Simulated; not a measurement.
## Compressing ScAs: a fit and a missing row

ScAs, Fm-3m, a = 5.475 Å. The structure is a COD entry; whether it is the stable form wasn't checked. The program: r2SCAN, PAW, 500 eV, Γ-centred 14×14×14 mesh on 2 atoms, Gaussian smearing 0.10 eV; no spin polarisation. Symmetry fixes shape and atoms, so the cell is only scaled; pressure is positive in compression.

```tsv
V (Å³/atom)	P (GPa)
19.282	?
19.898	2.96
20.513	0.00
21.129	-2.56
21.744	-4.77
```

**Question.** Take V0 = 20.513 Å³/atom, fit the third-order Birch–Murnaghan form to the other rows, and predict the missing pressure.

**Answer.** With the Eulerian strain f = ½[(V0/V)^(2/3) − 1] and y = P/[3f(1 + 2f)^(5/2)], the form is the line y = B0 + 1.5 B0 (B0′ − 4) f. Rows (f, y): 0.01025, 91.5; -0.00977, 91.8; -0.01905, 92.0. Means f = -0.006190, y = 91.767; Σ(Δf)² = 0.0004485, ΣΔfΔy = -0.007504; the slope is their ratio. y = 91.66 − 16.73 f GPa, so B0 = 91.7 GPa and B0′ = 4 + 2 × (-16.73)/(3 × 91.66) = 3.88. At V = 19.282, f = 0.02106, y = 91.31 and P = 6.40 GPa. The run gave 6.40 GPa, the same to the digits shown. The form still works here, 33 % of the fitted range beyond its end.

Cost: 5 runs of about 0.97 core-minutes in all, on Arm Neoverse V2 (shared hosts).